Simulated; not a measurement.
# ZrCo3B2: which magnetic state does the SCF reach?

How much does the result for ZrCo3B2 depend on the starting moments? The same cell is run from several starts. System: ZrCo3B2, its deposited structure (space group P6/mmm); the cell holds 6 atoms. Source: COD entry 1510632; the sample's temperature and pressure aren't taken into account.

Program: an electronic-structure code. Level of theory: DFT PBE, PAW, plane waves, scalar-relativistic. These are calculated values, not measurements.

**1. Starting point**

The structure is hexagonal, space group P6/mmm (No. 191). Conventional cell: a = 4.863 Å, b = 4.863 Å, c = 3.043 Å, α = 90.00°, β = 90.00°, γ = 120.00°. Around Zr (site symmetry 6/mmm) lie 6 B at 2.81 Å and 12 Co at 2.87 Å and 2 Zr at 3.04 Å. Co (site symmetry mmm) has 4 B at 2.07 Å as nearest neighbours. B (site symmetry -6m2) has 6 Co at 2.07 Å and 3 Zr at 2.81 Å as nearest neighbours.

As a file:

```cif
data_structure
_symmetry_space_group_name_H-M 'P6/mmm'
_symmetry_Int_Tables_number 191
_cell_length_a 4.8630
_cell_length_b 4.8630
_cell_length_c 3.0430
_cell_angle_alpha 90.000
_cell_angle_beta 90.000
_cell_angle_gamma 120.000
_cell_volume 62.32
loop_
_atom_site_label
_atom_site_type_symbol
_atom_site_symmetry_multiplicity
_atom_site_Wyckoff_symbol
_atom_site_fract_x
_atom_site_fract_y
_atom_site_fract_z
_atom_site_occupancy
Zr1 Zr 1 a 0.00000 0.00000 0.00000 1
Co1 Co 3 g 0.50000 0.00000 0.50000 1
B1 B 2 c 0.33333 0.66667 0.00000 1
```

Atoms are counted from 1 in the order of input.yaml (B6 and so on).

Planned first: parallel moments, plain SCF; opposed moments +-+, plain SCF; no spin polarisation; spin on, no moments given (the program may seed its own), plain SCF; opposed moments +--, plain SCF. Further starts follow from what these give.

“Plain SCF” means no search for lower states. Ends within 0.2 meV/atom and 0.1 μB count as one state.

Site moments are integrals over atomic spheres and don't add up to the total.

**2. Parallel moments, plain SCF**

input.yaml

```yaml
crystal:
  lattice:
    - [4.86299933, 0.0, 0.0]
    - [-2.43149967, 4.21148096, 0.0]
    - [0.0, 0.0, 3.043]
  atoms:
    - { symbol: Zr, position: [0.0, 0.0, 0.0] }
    - { symbol: Co, position: [0.5, 0.0, 0.5], spin: 3.0 }
    - { symbol: Co, position: [0.5, 0.5, 0.5], spin: 3.0 }
    - { symbol: Co, position: [0.0, 0.5, 0.5], spin: 3.0 }
    - { symbol: B, position: [0.33333333, 0.66666667, 0.0] }
    - { symbol: B, position: [0.66666667, 0.33333333, 0.0] }
magnetization:
  spin_polarized: true
hamiltonian:
  xc: pbe
  pseudopotentials: { kind: paw }
basis:
  ecutwfc: 420
kpoints:
  mp_grid: { grid: [5, 5, 7] }
scf:
  occupations: { method: fermi_dirac, width: 0.1 }
  lower_state_search: "off"
output:
  forces: true
  stress: true
```

Standard output (excerpt; [...] marks lines left out):

```text
[...]
Pseudopotentials: kind: paw
Pseudopotential: Zr, paw, valence charge 12, recommended cutoff 420 eV (normal), Zr.paw
Pseudopotential: Co, paw, valence charge 17, recommended cutoff 420 eV (normal), Co.paw
Pseudopotential: B, paw, valence charge 3, recommended cutoff 420 eV (normal), B.paw
Functional definition: PBE
[...]
Crystal: 6 atoms, lattice volume = 62.322 Å³
Basis set: ecut = 420 eV, 1193 PW (Γ), exchange–correlation on 72×72×48 points (8 copies of the dense FFT grid, shifted against one another)
Bands: 47, of which v1, the nominal top of the filled ones, is band 35 counted from 1 (34 counted from 0)
Symmetry: 24 space group operations
Space group: P6/mmm (ITA 191), of the structure as read, at distance tolerance 4.0e-5 Å
Magnetic group: BNS 191.233 (UNI 1463), of the structure as read, at distance tolerance 4.0e-5 Å
k-points: 20 of 175
[...]
Starting moments: Σ|m| = 9 μB on 3 of 6 sites
[...]
SCF iter   1: F=—  HF=-19877.217752 eV  |F-HF|=—  |Δ(HF+E_count)|=         —  Δρ=1.92e-1 (↑1.92e-1 ↓4.39e-2)  dr2=1.92e1  dr2_m=4.70e0  M=5.358 μB ∫|m|=6.062 μB  β_m=0.30  ethr=3.10e-3  ⟨swp⟩=5.9  Hψ=6296  notcnv=0
[...]
spin=Collinear: Kerker preconditioning applied to the charge; magnetization (m = ρ↑ − ρ↓) channel mixes plain (no charge-response kernel on spin).
[...]
spin-set hold released at iteration 5 (the charge has settled, or the pull on large starting moments outlasts its swing): the magnetisation degrees of freedom join the quasi-Newton model from the next iteration; the mixer history was flushed
[...]
SCF iter  19: F=-19877.605367 eV  HF=-19877.605367 eV  |F-HF|=2.18e-11  |Δ(HF+E_count)|=  3.67e-10  Δρ=2.39e-7 (↑1.78e-7 ↓2.39e-7)  dr2=9.76e-12  dr2_m=1.56e-11  M=0.000 μB ∫|m|=0.000 μB  ethr=1.00e-12  ⟨swp⟩=1.0  Hψ=4598  notcnv=0
WARN: the starting moments were not kept: the SCF closed with an absolute magnetisation of 1.4e-5 μB, where they sum to 9 μB in size (3 sites). That is at most 0.1 of that sum. Measured as dr2_m measures the in/out step, that magnetisation stands 4.1e-11 eV from none, at or under the [...]
SCF converged after 19 iterations
Magnetization: 0.0000 μB (34.5000 up, 34.5000 down)
Absolute magnetization: 0.0000 μB (∫|ρ↑−ρ↓|, with the PAW one-centre terms)
Spin contamination: 0.0000 ħ² per cell (⟨S²⟩ above its minimum at these occupations)
Per-site moments (μB) at R_I (Å): [(6.625410751354547e-6, 1.158157263775422), (6.430628889915695e-7, 0.8539539550002129), (6.43062888865394e-7, 0.8539539550002129), (6.430628889538264e-7, 0.8539539550002129), (-2.0448768661692477e-7, 0.8539539550002129), (-2.0448768659818795e-7, [...]
Free energy (F): -19877.605367 eV
[...]
E sigma→0 (E₀):  -19877.547198 eV
Entropy (-TS):   -0.116339 eV (-19.390 meV/atom)
Fermi energy:    17.488861 eV
[...]
--- Forces (eV/Å), atoms counted from 1 ---
  atom   1  Zr     0.00000000    -0.00000000     0.00000000
  atom   2  Co    -0.00000000    -0.00000000     0.00000000
  atom   3  Co    -0.00000000    -0.00000000     0.00000000
  atom   4  Co     0.00000000    -0.00000000     0.00000000
  atom   5  B      0.00000000     0.00000000     0.00000000
  atom   6  B     -0.00000000    -0.00000000     0.00000000
[...]
--- Stress (GPa, compression-positive) ---
       -0.652094       0.000000       0.000000
        0.000000      -0.652094       0.000000
        0.000000       0.000000      -0.992461
  P = ⅓ Tr σ = -0.7655 GPa (-7.655 kbar)
```

Run time: 6.2 s. Hardware: 2 threads of an Arm CPU, shared host; peak memory 0.42 GiB.

End: non-magnetic, no gap on the k-mesh.

**3. Opposed moments +-+, plain SCF**

Changes to input.yaml since step 2:

```diff
@@ -8,3 +8,3 @@
     - { symbol: Co, position: [0.5, 0.0, 0.5], spin: 3.0 }
-    - { symbol: Co, position: [0.5, 0.5, 0.5], spin: 3.0 }
+    - { symbol: Co, position: [0.5, 0.5, 0.5], spin: -3.0 }
     - { symbol: Co, position: [0.0, 0.5, 0.5], spin: 3.0 }
```

Standard output (excerpt; [...] marks lines left out):

```text
[... 13 lines as in an earlier run ...]
Symmetry: 8 space group operations
Space group: Cmmm (ITA 65), of the structure as read, at distance tolerance 4.0e-5 Å
Magnetic group: BNS 65.481 (UNI 579), of the structure as read, at distance tolerance 4.0e-5 Å
k-points: 36 of 175
[... 8 lines as in an earlier run ...]
Starting moments: Σ|m| = 9 μB on 3 of 6 sites
[... 2 lines as in an earlier run ...]
SCF iter   1: F=—  HF=-19877.367674 eV  |F-HF|=—  |Δ(HF+E_count)|=         —  Δρ=1.66e-1 (↑1.66e-1 ↓1.25e-1)  dr2=1.87e1  dr2_m=6.04e0  M=1.744 μB ∫|m|=5.741 μB  β_m=0.30  ethr=3.10e-3  ⟨swp⟩=5.5  Hψ=11208  notcnv=0  defer=64
[...]
[... 1 line as in an earlier run ...]
[...]
spin-set hold released at iteration 4 (the charge has settled, or the pull on large starting moments outlasts its swing): the magnetisation degrees of freedom join the quasi-Newton model from the next iteration; the mixer history was flushed
[...]
SCF iter  22: F=-19877.605367 eV  HF=-19877.605367 eV  |F-HF|=1.50e-9  |Δ(HF+E_count)|=  1.24e-10  Δρ=1.02e-6 (↑8.88e-7 ↓1.02e-6)  dr2=1.75e-9  dr2_m=3.67e-11  M=-0.000 μB ∫|m|=0.000 μB  ethr=8.96e-12  ⟨swp⟩=1.2  Hψ=6973  notcnv=0
WARN: the starting moments were not kept: the SCF closed with an absolute magnetisation of 2.0e-5 μB, where they sum to 9 μB in size (3 sites). That is at most 0.1 of that sum. Measured as dr2_m measures the in/out step, that magnetisation stands 8.6e-11 eV from none, at or under the [...]
SCF converged after 22 iterations
Magnetization: -0.0000 μB (34.5000 up, 34.5000 down)
Absolute magnetization: 0.0000 μB (∫|ρ↑−ρ↓|, with the PAW one-centre terms)
Spin contamination: 0.0000 ħ² per cell (⟨S²⟩ above its minimum at these occupations)
Per-site moments (μB) at R_I (Å): [(-9.941781660830663e-6, 1.1581572526769526), (1.9285561676114127e-7, 0.8539539509914964), (-1.6419686349977257e-6, 0.8539539630176459), (1.9285561653482221e-7, 0.8539539509914966), (8.20569404602064e-8, 0.8539539509914964), (8.20569404075906e-8, [...]
Free energy (F): -19877.605367 eV
[...]
E sigma→0 (E₀):  -19877.547198 eV
Entropy (-TS):   -0.116338 eV (-19.390 meV/atom)
Fermi energy:    17.488860 eV
[... 28 lines left out: energy terms, forces, stress ...]
```

Run time: 12 s. Hardware: 2 threads of an Arm CPU, shared host; peak memory 0.48 GiB.

The run ends in the same state as step 2 (non-magnetic); it took 22 iterations.

**4. No spin polarisation**

input.yaml

```yaml
crystal:
  lattice:
    - [4.86299933, 0.0, 0.0]
    - [-2.43149967, 4.21148096, 0.0]
    - [0.0, 0.0, 3.043]
  atoms:
    - { symbol: Zr, position: [0.0, 0.0, 0.0] }
    - { symbol: Co, position: [0.5, 0.0, 0.5] }
    - { symbol: Co, position: [0.5, 0.5, 0.5] }
    - { symbol: Co, position: [0.0, 0.5, 0.5] }
    - { symbol: B, position: [0.33333333, 0.66666667, 0.0] }
    - { symbol: B, position: [0.66666667, 0.33333333, 0.0] }
hamiltonian:
  xc: pbe
  pseudopotentials: { kind: paw }
basis:
  ecutwfc: 420
kpoints:
  mp_grid: { grid: [5, 5, 7] }
scf:
  occupations: { method: fermi_dirac, width: 0.1 }
  lower_state_search: "off"
output:
  forces: true
  stress: true
```

Standard output (excerpt; [...] marks lines left out):

```text
[... 12 lines as in an earlier run ...]
Bands: 41, of which v1, the nominal top of the filled ones, is band 35 counted from 1 (34 counted from 0)
[... 10 lines as in an earlier run ...]
[...]
[... 2 lines as in an earlier run ...]
SCF iter   1: F=—  HF=-19877.606372 eV  |F-HF|=—  |Δ(HF+E_count)|=         —  Δρ=4.79e-3  dr2=1.26e-2  ethr=1.77e-3  ⟨swp⟩=5.2  Hψ=2762  notcnv=0
[...]
SCF iter   6: F=-19877.605367 eV  HF=-19877.605367 eV  |F-HF|=4.21e-8  |Δ(HF+E_count)|=   2.06e-8  Δρ=1.39e-5  dr2=8.52e-8  ethr=1.45e-10  ⟨swp⟩=4.0  Hψ=2990  notcnv=0
[...]
SCF converged after 6 iterations
Free energy (F): -19877.605367 eV
[...]
E sigma→0 (E₀):  -19877.547200 eV
Entropy (-TS):   -0.116335 eV (-19.389 meV/atom)
Fermi energy:    17.488864 eV
[... 28 lines left out: energy terms, forces, stress ...]
```

Run time: 1.2 s. Hardware: 2 threads of an Arm CPU, shared host; peak memory 0.38 GiB.

This is the state of step 2 again (non-magnetic), after 6 iterations.

**5. Spin on, no moments given (the program may seed its own), plain SCF**

Changes to input.yaml since step 4:

```diff
@@ -25 +25,3 @@
   stress: true
+magnetization:
+  spin_polarized: true
```

Standard output (excerpt; [...] marks lines left out):

```text
band count auto-derived: 46 (N_el = 69.0; filled up to band 35; 42 by the electrons, moments and atoms)
[... 12 lines as in an earlier run ...]
Bands: 46, of which v1, the nominal top of the filled ones, is band 35 counted from 1 (34 counted from 0)
[... 13 lines as in an earlier run ...]
SCF iter   1: F=—  HF=-19878.726993 eV  |F-HF|=—  |Δ(HF+E_count)|=         —  Δρ=6.51e-2 (↑6.51e-2 ↓6.51e-2)  dr2=6.37e0  dr2_m=0.00e0  M=0.000 μB ∫|m|=0.000 μB  β_m=0.30  ethr=3.10e-3  ⟨swp⟩=5.3  Hψ=2984  notcnv=0  defer=20
[...]
[... 1 line as in an earlier run ...]
[...]
SCF iter  17: F=-19877.605367 eV  HF=-19877.605367 eV  |F-HF|=1.34e-9  |Δ(HF+E_count)|=   2.15e-8  Δρ=6.74e-7 (↑6.74e-7 ↓6.74e-7)  dr2=1.27e-9  dr2_m=0.00e0  M=0.000 μB ∫|m|=0.000 μB  ethr=1.45e-10  ⟨swp⟩=3.0  Hψ=2398  notcnv=0
[...]
SCF converged after 17 iterations
Magnetization: 0.0000 μB (34.5000 up, 34.5000 down)
Absolute magnetization: 0.0000 μB (∫|ρ↑−ρ↓|)
Spin contamination: 0.0000 ħ² per cell (⟨S²⟩ above its minimum at these occupations)
Per-site moments (μB) at R_I (Å): [(0.0, 1.158157263775422), (0.0, 0.8539539550002129), (0.0, 0.8539539550002129), (0.0, 0.8539539550002129), (0.0, 0.8539539550002129), (0.0, 0.8539539550002129)]
Free energy (F): -19877.605367 eV
[...]
E sigma→0 (E₀):  -19877.547198 eV
Entropy (-TS):   -0.116339 eV (-19.390 meV/atom)
Fermi energy:    17.488869 eV
[... 28 lines left out: energy terms, forces, stress ...]
```

Wall time 3.6 s (2 threads of an Arm CPU, shared host); peak memory 0.41 GiB.

This is the state of step 2 again (non-magnetic), after 17 iterations.

**6. Opposed moments +--, plain SCF**

input.yaml

```yaml
crystal:
  lattice:
    - [4.86299933, 0.0, 0.0]
    - [-2.43149967, 4.21148096, 0.0]
    - [0.0, 0.0, 3.043]
  atoms:
    - { symbol: Zr, position: [0.0, 0.0, 0.0] }
    - { symbol: Co, position: [0.5, 0.0, 0.5], spin: 3.0 }
    - { symbol: Co, position: [0.5, 0.5, 0.5], spin: -3.0 }
    - { symbol: Co, position: [0.0, 0.5, 0.5], spin: -3.0 }
    - { symbol: B, position: [0.33333333, 0.66666667, 0.0] }
    - { symbol: B, position: [0.66666667, 0.33333333, 0.0] }
magnetization:
  spin_polarized: true
hamiltonian:
  xc: pbe
  pseudopotentials: { kind: paw }
basis:
  ecutwfc: 420
kpoints:
  mp_grid: { grid: [5, 5, 7] }
scf:
  occupations: { method: fermi_dirac, width: 0.1 }
  lower_state_search: "off"
output:
  forces: true
  stress: true
```

Standard output (excerpt; [...] marks lines left out):

```text
[... 25 lines as in an earlier run ...]
Starting moments: Σ|m| = 9 μB on 3 of 6 sites
[... 2 lines as in an earlier run ...]
SCF iter   1: F=—  HF=-19877.367685 eV  |F-HF|=—  |Δ(HF+E_count)|=         —  Δρ=1.66e-1 (↑1.25e-1 ↓1.66e-1)  dr2=1.87e1  dr2_m=6.04e0  M=-1.744 μB ∫|m|=5.741 μB  β_m=0.30  ethr=3.10e-3  ⟨swp⟩=5.5  Hψ=11259  notcnv=0  defer=61
[...]
[... 1 line as in an earlier run ...]
[...]
[... 1 line as in an earlier run ...]
[...]
SCF iter  22: F=-19877.605367 eV  HF=-19877.605367 eV  |F-HF|=1.48e-9  |Δ(HF+E_count)|=  1.53e-10  Δρ=1.02e-6 (↑1.02e-6 ↓8.83e-7)  dr2=1.73e-9  dr2_m=3.71e-11  M=0.000 μB ∫|m|=0.000 μB  ethr=8.37e-12  ⟨swp⟩=1.2  Hψ=6964  notcnv=0
WARN: the starting moments were not kept: the SCF closed with an absolute magnetisation of 2.0e-5 μB, where they sum to 9 μB in size (3 sites). That is at most 0.1 of that sum. Measured as dr2_m measures the in/out step, that magnetisation stands 8.7e-11 eV from none, at or under the [...]
SCF converged after 22 iterations
Magnetization: 0.0000 μB (34.5000 up, 34.5000 down)
Absolute magnetization: 0.0000 μB (∫|ρ↑−ρ↓|, with the PAW one-centre terms)
Spin contamination: 0.0000 ħ² per cell (⟨S²⟩ above its minimum at these occupations)
Per-site moments (μB) at R_I (Å): [(9.996607560529717e-6, 1.1581572607677395), (1.6959228054235063e-6, 0.8539539511495409), (-1.585031257703641e-7, 0.8539539569255488), (-1.5850312573638848e-7, 0.8539539569255488), (-8.221652986933262e-8, 0.8539539511495409), (-8.221652998936908e-8, [...]
Free energy (F): -19877.605367 eV
[...]
E sigma→0 (E₀):  -19877.547198 eV
Entropy (-TS):   -0.116338 eV (-19.390 meV/atom)
Fermi energy:    17.488860 eV
[... 28 lines left out: energy terms, forces, stress ...]
```

Run time: 12 s. Hardware: 2 threads of an Arm CPU, shared host; peak memory 0.48 GiB.

The run ends in the same state as step 2 (non-magnetic); it took 22 iterations.

**7. Parallel moments scaled by 0.03, plain SCF**

Changes to input.yaml since step 6:

```diff
@@ -7,5 +7,5 @@
     - { symbol: Zr, position: [0.0, 0.0, 0.0] }
-    - { symbol: Co, position: [0.5, 0.0, 0.5], spin: 3.0 }
-    - { symbol: Co, position: [0.5, 0.5, 0.5], spin: -3.0 }
-    - { symbol: Co, position: [0.0, 0.5, 0.5], spin: -3.0 }
+    - { symbol: Co, position: [0.5, 0.0, 0.5], spin: 0.09 }
+    - { symbol: Co, position: [0.5, 0.5, 0.5], spin: 0.09 }
+    - { symbol: Co, position: [0.0, 0.5, 0.5], spin: 0.09 }
     - { symbol: B, position: [0.33333333, 0.66666667, 0.0] }
```

Standard output (excerpt; [...] marks lines left out):

```text
[... 12 lines as in an earlier run ...]
Bands: 42, of which v1, the nominal top of the filled ones, is band 35 counted from 1 (34 counted from 0)
[... 12 lines as in an earlier run ...]
Starting moments: Σ|m| = 0.27 μB on 3 of 6 sites
[... 2 lines as in an earlier run ...]
SCF iter   1: F=—  HF=-19879.358350 eV  |F-HF|=—  |Δ(HF+E_count)|=         —  Δρ=8.74e-2 (↑8.74e-2 ↓8.19e-2)  dr2=1.11e1  dr2_m=6.32e-3  M=0.130 μB ∫|m|=0.169 μB  β_m=0.30  ethr=3.10e-3  ⟨swp⟩=5.7  Hψ=5652  notcnv=0
[...]
[... 1 line as in an earlier run ...]
[...]
spin-set hold released at iteration 8 (site moments contracting): the magnetisation degrees of freedom join the quasi-Newton model from the next iteration; the mixer history was flushed
[...]
SCF iter  17: F=-19877.605367 eV  HF=-19877.605367 eV  |F-HF|=2.91e-11  |Δ(HF+E_count)|=  4.37e-10  Δρ=3.22e-7 (↑2.48e-7 ↓3.22e-7)  dr2=8.42e-11  dr2_m=2.28e-11  M=0.000 μB ∫|m|=0.000 μB  ethr=3.93e-12  ⟨swp⟩=1.0  Hψ=4023  notcnv=0
WARN: the starting moments were not kept: the SCF closed with an absolute magnetisation of 1.6e-5 μB, where they sum to 0.27 μB in size (3 sites). That is at most 0.1 of that sum. Measured as dr2_m measures the in/out step, that magnetisation stands 5.0e-11 eV from none, at or under the [...]
SCF converged after 17 iterations
Magnetization: 0.0000 μB (34.5000 up, 34.5000 down)
Absolute magnetization: 0.0000 μB (∫|ρ↑−ρ↓|, with the PAW one-centre terms)
Spin contamination: 0.0000 ħ² per cell (⟨S²⟩ above its minimum at these occupations)
Per-site moments (μB) at R_I (Å): [(7.626135710074963e-6, 1.158157263775422), (4.883173398341411e-7, 0.8539539550002129), (4.883173396525587e-7, 0.8539539550002129), (4.883173397277123e-7, 0.8539539550002129), (2.5857240252272605e-7, 0.8539539550002129), (2.5857240260217917e-7, 0.8539539550002129)]
Free energy (F): -19877.605367 eV
[...]
E sigma→0 (E₀):  -19877.547198 eV
Entropy (-TS):   -0.116339 eV (-19.390 meV/atom)
Fermi energy:    17.488863 eV
[... 28 lines left out: energy terms, forces, stress ...]
```

Wall time 5.3 s (2 threads of an Arm CPU, shared host); peak memory 0.41 GiB.

This is the state of step 2 again (non-magnetic), after 17 iterations.

**8. Moments +-+ scaled by 0.5, plain SCF**

Changes to input.yaml since step 7:

```diff
@@ -7,5 +7,5 @@
     - { symbol: Zr, position: [0.0, 0.0, 0.0] }
-    - { symbol: Co, position: [0.5, 0.0, 0.5], spin: 0.09 }
-    - { symbol: Co, position: [0.5, 0.5, 0.5], spin: 0.09 }
-    - { symbol: Co, position: [0.0, 0.5, 0.5], spin: 0.09 }
+    - { symbol: Co, position: [0.5, 0.0, 0.5], spin: 1.5 }
+    - { symbol: Co, position: [0.5, 0.5, 0.5], spin: -1.5 }
+    - { symbol: Co, position: [0.0, 0.5, 0.5], spin: 1.5 }
     - { symbol: B, position: [0.33333333, 0.66666667, 0.0] }
```

Standard output (excerpt; [...] marks lines left out):

```text
[... 12 lines as in an earlier run ...]
Bands: 45, of which v1, the nominal top of the filled ones, is band 35 counted from 1 (34 counted from 0)
[... 12 lines as in an earlier run ...]
Starting moments: Σ|m| = 4.5 μB on 3 of 6 sites
[... 2 lines as in an earlier run ...]
SCF iter   1: F=—  HF=-19878.837177 eV  |F-HF|=—  |Δ(HF+E_count)|=         —  Δρ=1.18e-1 (↑1.18e-1 ↓8.69e-2)  dr2=1.30e1  dr2_m=1.45e0  M=0.679 μB ∫|m|=2.786 μB  β_m=0.30  ethr=3.10e-3  ⟨swp⟩=5.7  Hψ=11051  notcnv=0  defer=9
[...]
[... 1 line as in an earlier run ...]
[...]
spin-set hold released at iteration 9 (site moments contracting): the magnetisation degrees of freedom join the quasi-Newton model from the next iteration; the mixer history was flushed
[...]
SCF iter  23: F=-19877.605367 eV  HF=-19877.605367 eV  |F-HF|=8.26e-10  |Δ(HF+E_count)|=  9.46e-11  Δρ=6.89e-7 (↑6.64e-7 ↓6.89e-7)  dr2=9.00e-10  dr2_m=9.40e-12  M=-0.000 μB ∫|m|=0.000 μB  ethr=1.67e-12  ⟨swp⟩=1.0  Hψ=7527  notcnv=0
WARN: the starting moments were not kept: the SCF closed with an absolute magnetisation of 9.2e-6 μB, where they sum to 4.5 μB in size (3 sites). That is at most 0.1 of that sum. Measured as dr2_m measures the in/out step, that magnetisation stands 5.0e-11 eV from none, at or under the [...]
SCF converged after 23 iterations
Magnetization: -0.0000 μB (34.5000 up, 34.5000 down)
Absolute magnetization: 0.0000 μB (∫|ρ↑−ρ↓|, with the PAW one-centre terms)
Spin contamination: 0.0000 ħ² per cell (⟨S²⟩ above its minimum at these occupations)
Per-site moments (μB) at R_I (Å): [(-1.3792771898515817e-6, 1.1581572526769526), (-2.7853887112220525e-6, 0.8539539509914964), (-5.674332755049796e-7, 0.8539539630176459), (-2.7853887115338724e-6, 0.8539539509914966), (5.4530967708260846e-8, 0.8539539509914964), (5.453096772057449e-8, [...]
Free energy (F): -19877.605367 eV
[...]
E sigma→0 (E₀):  -19877.547198 eV
Entropy (-TS):   -0.116338 eV (-19.390 meV/atom)
Fermi energy:    17.488860 eV
[... 28 lines left out: energy terms, forces, stress ...]
```

Run time: 13 s. Hardware: 2 threads of an Arm CPU, shared host; peak memory 0.47 GiB.

The run ends in the same state as step 2 (non-magnetic); it took 23 iterations.

(Part 1 of 2 ends here.)
